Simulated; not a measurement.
Predict the output of the script below (unnamed code through its Python package).

The script, `y2in_edit.py`:
```python
"""Editing single keys of the input for Y2In."""

import warnings

import dft as az

KGRID = (5, 5, 3)
SMEARING_WIDTH = 0.1

warnings.simplefilter("ignore", az.DeckWarning)

xtal = (
    az.Lattice.from_parameters(5.37, 5.37, 6.79, alpha=90, beta=90, gamma=120)
    .space_group(194)
    .atom("Y", (1 / 3, 2 / 3, 0.75))
    .atom("Y", (0.0, 0.0, 0.0))
    .atom("In", (1 / 3, 2 / 3, 0.25))
)

base = (
    xtal.calculation()
    .functional(az.Functional.PBE)
    .kpoints(*KGRID)
    .occupations(az.OccupationsMethod.FERMI_DIRAC, width=SMEARING_WIDTH)
    .band_table()
)
typed = base.input()
rows = []
for value in [4, 6, 9]:
    edited = typed.set(az.key.basis.ecutrho_ratio, value)
    report = az.Session.from_dict(edited).plan().execute().report
    rows.append((value, report["free_energy_ev"], report["n_iterations"], len(report["eigenvalues_ev"][0]) if "eigenvalues_ev" in report else 0))
print(" density ratio            F eV      iterations    bands listed")
for row in rows:
    print(f"{str(row[0]):>14s}  {row[1]:14.5f}  {row[2]:14d}  {row[3]:14d}")
```

```console
$ python y2in_edit.py
 density ratio            F eV      iterations    bands listed
             4    -26592.87795               6              42
             6    -26592.87794               6              42
             9    -26592.87794               6              42
```

Notes:
- Total energies depend on the potentials; only differences at equal settings carry meaning. A total without «per atom» is that of the cell as typed.
- Spin is left out of this run.
- The mesh is modest for a metal, so energies can be off by several to tens of meV an atom and pressures by half a GPa or more; differences at equal mesh fare better.
- The structure is a deposited one; some such entries were measured under pressure or heat, so a shift against it needn't be the functional's error alone.
- It ran for 7.4 s on 1 thread of Intel(R) Xeon(R) Platinum 8488C (Sapphire Rapids), with other jobs on the host, peak memory 0.6 GiB.

(Lines on the test bed's own set-up are left out of the output.)
